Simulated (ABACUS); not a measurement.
## BeNi under changes of volume

One of the cells (8.657 Å³/atom); the others are scaled copies at fixed shape and fractional positions:

```
Ni Be
1.0
     2.58700    0.00000    0.00000
     0.00000    2.58700    0.00000
     0.00000    0.00000    2.58700
Ni Be
1 1
Direct
  0.50000 0.50000 0.50000
  0.00000 0.00000 0.00000
```

The cell comes from a database or a generator and needn't be the stable form of this composition.

```yaml
Program: ABACUS 3.10.1
Functional: PBE
Potentials_or_basis: PseudoDojo NC SR 0.4.1 PBE standard
Cutoff: 1333 eV
Density_cutoff: 5333 eV
Basis: plane waves
k_mesh: 10 × 10 × 10
Occupations: fermi-dirac, width 0.05 eV
Spin: collinear spin, ferromagnetic start
Starting_moments: "[1.0, 0.0] μB"
```

| volume (Å³/atom) | energy over the lowest point (meV/atom) | pressure (GPa) |
| --- | --- | --- |
| 8.137 | 47.21 | 20.7 |
| 8.311 | 27.75 | 15.4 |
| 8.484 | ? | ? |
| 8.657 | 4.86 | 6.1 |
| 8.830 | 0.39 | 2.2 |
| 9.003 | 0.00 | -1.4 |
| 9.176 | 3.28 | -4.6 |

Task: What does the run at 8.484 Å³/atom give?

Result: Energy over the lowest point 13.81 meV/atom; pressure 10.5 GPa.

Worked out: A Birch-Murnaghan fit of order 3 (a polynomial in V^(-2/3)) to the other rows has its minimum at 8.93 Å³/atom with B0 = V·E''(V) = 184 GPa and B' = 3.9. It gives 13.84 meV/atom at 8.484 Å³/atom, against the run's 13.81, and -dE/dV = 10.5 GPa, against 10.5.

Energies are extrapolated to zero smearing.

Time and hardware: 7 timed runs behind this (PBE equation of state; inputs of 2 atoms) needed 9.9 to 11 s of wall time each (median 10 s), on 4 MPI ranks of Intel Xeon Platinum 8259CL (Skylake/Cascade Lake). Launch command: `OMP_NUM_THREADS=1 mpirun -np 4 abacus > log`. The hosts were shared with other jobs, which can slow a run.
